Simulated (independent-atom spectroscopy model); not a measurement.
**Ion backscattering of TlCl**

Material: TlCl, density 5.967 g/cm³ (from a DFT-relaxed cell). Simulated ion backscattering from a thin film (Rutherford cross sections with L'Ecuyer screening, mean atomic weights, no energy loss or resonances); ideal resolution, and atoms about as light as the ion give no peak.

Conditions: 1 MeV ⁴He ions, scattering angle 165°.

```tsv
energy (keV)	assignment	relative intensity	kinematic factor	cross section (b/sr)
640	Cl	4.4	0.6403	1.51
926	Tl	100.0	0.9259	33.9
```
